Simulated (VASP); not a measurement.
# Pr (Im-3m) in VASP: reference runs, part 4 of 4

VASP 6.6.1.

## Step 15: Equation of state, PBE, collinear spin, ferromagnetic start, 36.17 Å³/atom (volume scaled by 0.98)

INCAR

```
  PREC = Accurate
  ENCUT = 520
  EDIFF = 1E-7
  ISMEAR = -1
  SIGMA = 0.05
  LREAL = F
  LASPH = T
  NELM = 100
  ALGO = Normal
  ISIF = 2
  LWAVE = F
  LCHARG = F
  ISPIN = 2
  MAGMOM = 2
  LORBIT = 11
  LMAXMIX = 6
  GGA = PE
  NBANDS = 16
```

KPOINTS

```
Automatic mesh
0
Gamma
  9 9 9
```

POSCAR

```
Pr
1.0
   -2.0832954070      2.0832954070      2.0832954070
    2.0832954070     -2.0832954070      2.0832954070
    2.0832954070      2.0832954070     -2.0832954070
Pr
1
Direct
    0.0000000000      0.0000000000      0.0000000000
```

Potentials or basis: VASP PAW PBE potentials, release 64 (Pr).

Launch:

```sh
$ cat potpaw_PBE.64/Pr/POTCAR > POTCAR
$ mpirun -np 1 vasp_std > vasp.out
```

Wall time 35 s (1 thread of AMD EPYC 9R45 (Zen 5), shared host); peak memory 0.17 GiB.

It converged, with:

```
Free energy                                           : -5.4945 eV
Pressure                                              : -1.4 GPa
Band gap on the k mesh                                : none (metal or under the smearing width)
Net moment                                            : 2.79 μB per cell
Site moments                                          : Pr +2.25 μB
Valence electrons inside the program's atomic spheres : Pr 10.02
```

Caveat: the magnetic or orbital state may not be the lowest; spin-orbit coupling is left out, which moves the levels of the heavy elements.

## Step 16: Equation of state, PBE, collinear spin, ferromagnetic start, 37.64 Å³/atom (volume scaled by 1.02)

INCAR

```
PREC     = Accurate       # precision mode
ENCUT    = 520            # plane-wave cutoff, eV
EDIFF    = 1E-7           # SCF threshold, eV
ISMEAR   = -1             # smearing method
SIGMA    = 0.05           # smearing width, eV
LREAL    = F              # projectors in reciprocal space
LASPH    = T              # aspherical terms in the spheres
NELM     = 120            # most SCF steps
ALGO     = Normal         # electronic algorithm
ISIF     = 2              # what is computed and relaxed
LWAVE    = F              # write WAVECAR
LCHARG   = F              # write CHGCAR
ISPIN    = 2              # spin polarisation
MAGMOM   = 2              # initial moments
LORBIT   = 11             # projections on sites
LMAXMIX  = 6              # l up to which the mixer works
GGA      = PE             # functional
NBANDS   = 16             # bands
```

KPOINTS is that of step 15.

POSCAR

```
Pr
1.0
   -2.1112624409      2.1112624409      2.1112624409
    2.1112624409     -2.1112624409      2.1112624409
    2.1112624409      2.1112624409     -2.1112624409
Pr
1
Direct
    0.0000000000      0.0000000000      0.0000000000
```

Launch:

```sh
$ cat potpaw_PBE.64/Pr/POTCAR > POTCAR
$ mpirun -np 1 vasp_std > vasp.out
```

Run time: 44 s. Hardware: 1 thread of AMD EPYC 9R45 (Zen 5), shared host; peak memory 0.16 GiB.

Results (log left out):

```
Free energy                                           : -5.4819 eV
Pressure                                              : -1.8 GPa
Band gap on the k mesh                                : none (metal or under the smearing width)
Net moment                                            : 2.80 μB per cell
Site moments                                          : Pr +2.27 μB
Valence electrons inside the program's atomic spheres : Pr 10.01
```

Caveat: the magnetic or orbital state may not be the lowest; spin-orbit coupling is left out, which moves the levels of the heavy elements.

## Step 17: Equation of state, PBE, collinear spin, ferromagnetic start, 38.38 Å³/atom (volume scaled by 1.04)

INCAR

```
SYSTEM = Pr
PREC = Accurate
ENCUT = 520
EDIFF = 1E-7
ISMEAR = -1
SIGMA = 0.05
LREAL = .FALSE.
LASPH = .TRUE.
NELM = 150
ALGO = Normal
ISIF = 2
LWAVE = .FALSE.
LCHARG = .FALSE.
ISPIN = 2
MAGMOM = 2
LORBIT = 11
LMAXMIX = 6
GGA = PE
NBANDS = 16
```

KPOINTS

```
Automatic mesh
0
G
  9 9 9
  0 0 0
```

POSCAR

```
Pr
1.0
   -2.1249723214      2.1249723214      2.1249723214
    2.1249723214     -2.1249723214      2.1249723214
    2.1249723214      2.1249723214     -2.1249723214
Pr
1
Direct
    0.0000000000      0.0000000000      0.0000000000
```

Launch:

```sh
$ cat potpaw_PBE.64/Pr/POTCAR > POTCAR
$ mpirun -np 1 vasp_std > vasp.out
```

Wall time 41 s (1 thread of AMD EPYC 9R45 (Zen 5), shared host); peak memory 0.16 GiB.

It converged, with:

```yaml
Free_energy: -5.4736 eV
Pressure: -2.0 GPa
Band_gap_on_the_k_mesh: none (metal or under the smearing width)
Net_moment: 2.81 μB per cell
Site_moments: Pr +2.27 μB
Valence_electrons_inside_the_program's_atomic_spheres: Pr 10.01
```

Caveat: the magnetic or orbital state may not be the lowest; spin-orbit coupling is left out, which moves the levels of the heavy elements.

## Step 18: Equation of state, PBE, collinear spin, ferromagnetic start, 39.12 Å³/atom (volume scaled by 1.06)

INCAR

```
PREC = Accurate
ENCUT = 520
EDIFF = 1E-7
ISMEAR = -1
SIGMA = 0.05
LREAL = F
LASPH = T
NELM = 150
ALGO = Normal
ISIF = 2
LWAVE = F
LCHARG = F
ISPIN = 2
MAGMOM = 2
LORBIT = 11
LMAXMIX = 6
GGA = PE
NBANDS = 16
```

KPOINTS

```
Automatic mesh
0
Gamma
  9 9 9
```

POSCAR

```
Pr
1.0
   -2.1385075419      2.1385075419      2.1385075419
    2.1385075419     -2.1385075419      2.1385075419
    2.1385075419      2.1385075419     -2.1385075419
Pr
1
Direct
    0.0000000000      0.0000000000      0.0000000000
```

Potentials or basis: VASP PAW PBE potentials, release 64 (Pr).

Launch:

```sh
$ cat potpaw_PBE.64/Pr/POTCAR > POTCAR
$ mpirun -np 1 vasp_std > vasp.out
```

Wall time 42 s (1 thread of AMD EPYC 9R45 (Zen 5), shared host); peak memory 0.16 GiB.

Results (log left out):

* Free energy: -5.4641 eV
* Pressure: -2.4 GPa
* Band gap on the k mesh: none (metal or under the smearing width)
* Net moment: 2.81 μB per cell
* Site moments: Pr +2.28 μB
* Valence electrons inside the program's atomic spheres: Pr 10.01

Caveat: the magnetic or orbital state may not be the lowest; spin-orbit coupling is left out, which moves the levels of the heavy elements.

## Step 19: Equation of state, PBE, collinear spin, ferromagnetic start

No new run: the results of the series are fitted here.

What came out:

```yaml
Equilibrium_volume: "34.07 Å³/atom (rough: see the caveat)"
Bulk_modulus: 18.9 GPa (rough)
```

Energy against volume, from the lowest point:
| volume (Å³/atom) | energy (meV/atom) |
| --- | --- |
| 34.691 | 0.00 |
| 35.429 | 2.40 |
| 36.167 | 6.44 |
| 36.905 | 11.99 |
| 37.643 | 19.00 |
| 38.381 | 27.29 |
| 39.119 | 36.80 |

Caveat: the fit is doubtful: noisy points or a state that changes with volume; the magnetic or orbital state may not be the lowest; the minimum lies near or beyond the end of the volumes run; spin-orbit coupling is left out, which moves the levels of the heavy elements.

## Step 20: Summary

| task | cell | gap on the mesh (eV) | pressure (GPa) | moment (μB) |
| --- | --- | --- | --- | --- |
| single point | as given | none | -1.5 | 2.80 |
| single point | cell strained at random at fixed volume | none | -1.5 | 2.80 |
| equation of state | as given | - | - | - |

Alike in all rows: level PBE; potentials or basis VASP PAW PBE potentials, release 64 (Pr); spin collinear, ferromagnetic start; k mesh 9 × 9 × 9; cutoff (eV) 520; smearing fermi-dirac 0.05 eV.

Caveats: the magnetic or orbital state may not be the lowest; spin-orbit coupling is left out, which moves the levels of the heavy elements; the fit is doubtful: noisy points or a state that changes with volume (some runs); the minimum lies near or beyond the end of the volumes run (some runs).

Total energies depend on the potentials used, so only differences within one code and one set of settings carry meaning.
